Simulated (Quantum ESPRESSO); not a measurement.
## AlAs under changes of volume

One of the cells (18.577 Å³/atom); the others are scaled copies at fixed shape and fractional positions:

```
As Al
1.0
     0.00000    2.64846    2.64846
     2.64846    0.00000    2.64846
     2.64846    2.64846    0.00000
As Al
1 1
Cartesian
  0.0000 0.0000 0.0000
  2.6485 2.6485 2.6485
```

Measurements of this composition are mostly on another form, of space group No. 216.

| Quantity | Value |
| --- | --- |
| Program | Quantum ESPRESSO 7.5 |
| Functional | PBE |
| Potentials or basis | SSSP 1.3 efficiency PBE |
| Cutoff | 748 eV |
| Density cutoff | 5987 eV |
| k mesh | 9 × 9 × 9 |
| Occupations | fermi-dirac, width 0.05 eV |
| Spin | no spin polarisation |

```csv
volume (Å³/atom),energy over the lowest point (meV/atom),pressure (GPa)
17.462,20.81,6.2
17.834,9.22,4.0
18.206,2.45,2.0
18.577,0.00,0.3
18.949,1.38,-1.3
19.320,6.17,-2.7
19.692,?,?
```

What does the run at 19.692 Å³/atom give?

Energy over the lowest point 13.99 meV/atom; pressure -3.9 GPa.

Worked out: A Birch-Murnaghan fit of order 3 (a polynomial in V^(-2/3)) to the other rows has its minimum at 18.62 Å³/atom with B0 = V·E''(V) = 82 GPa and B' = 4.7. It gives 14.03 meV/atom at 19.692 Å³/atom, against the run's 13.99, and -dE/dV = -4.0 GPa, against -3.9.

Energies are extrapolated to zero smearing.

Run times: 7 timed runs behind this (PBE single point; inputs of 2 atoms) took 13 to 17 s of wall time each (median 15 s), on one thread of Intel Xeon Platinum 8488C (Sapphire Rapids). Launch command: `OMP_NUM_THREADS=1 pw.x -in pw.in > pw.out`. The hosts were shared, so the times are rough.
